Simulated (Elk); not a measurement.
**TiAu with the speed of light scaled**

```
Ti Au
1.0
     3.25400    0.00000    0.00000
     0.00000    3.25400    0.00000
     0.00000    0.00000    3.25400
Ti Au
1 1
Direct
  0.50000 0.50000 0.50000
  0.00000 0.00000 0.00000
```

The cell is entry 1510312 of the Crystallography Open Database, unrelaxed.

Level of theory: DFT with LDA, scalar-relativistic, in Elk 11.2.3 (with local patches); a Γ-centred 10×10×10 k mesh, Fermi–Dirac smearing of 0.054 eV, R·Kmax = 7.5, lmax = 8, sphere radii Ti 2.33, Au 2.72 bohr, no spin polarisation. all-electron APW+lo with Dirac cores.

Spin–orbit coupling is left out of the bands (the Dirac cores keep it), which matters for the heavy atoms. Elk's basis wasn't converged run by run.

The speed of light is multiplied by the factor in the first column at a fixed cell: 100 is the non-relativistic limit, and factors under 1 make relativity stronger than in nature. Core levels are depths below the Fermi level (valence top where gapped); d and s states are counted within 12 eV under the Fermi level.

| c/c0 | N(EF), interpolated DOS (states/eV/atom) | Au 5s (eV) | Au 4p splitting (eV) | centre of filled d (eV) | filled s in the sphere (e) | sphere electrons − Z, Au |
| --- | --- | --- | --- | --- | --- | --- |
| 1 | 1.67 | 106.4 | 97.31 | -4.74 | 0.85 | ? |
| 1.15 | 1.67 | 99.3 | 68.57 | -4.97 | 0.78 | -0.750 |
| 1.5 | 1.68 | 91.4 | 37.06 | -5.28 | 0.70 | -0.773 |
| 2 | 1.68 | 87.1 | 19.84 | ? | 0.66 | -0.785 |
| 100 | 1.71 | 82.1 | 0.01 | -5.70 | 0.61 | -0.798 |

Task: Fill in "sphere electrons − Z, Au" for the row "1".

Result: -0.728.

Task: Give the missing entry: row "2", column "centre of filled d (eV)".

Result: -5.46.

Task: How does the Au 4p splitting scale with c?

Result: From c/c0 = 1 to 2 it falls from 97.31 to 19.84 eV, a power of c^-2.29. First-order theory gives c^−2; the excess comes from higher orders in (Z/c)², which pull the p1/2 state in.

Cost: 5 timed runs behind this (inputs of 2 atoms) needed 32 to 34 s of wall time each (median 33 s), on one thread of Arm Neoverse V1. Launch command: `OMP_NUM_THREADS=1 elk`. The hosts were shared with other jobs, which can slow a run.
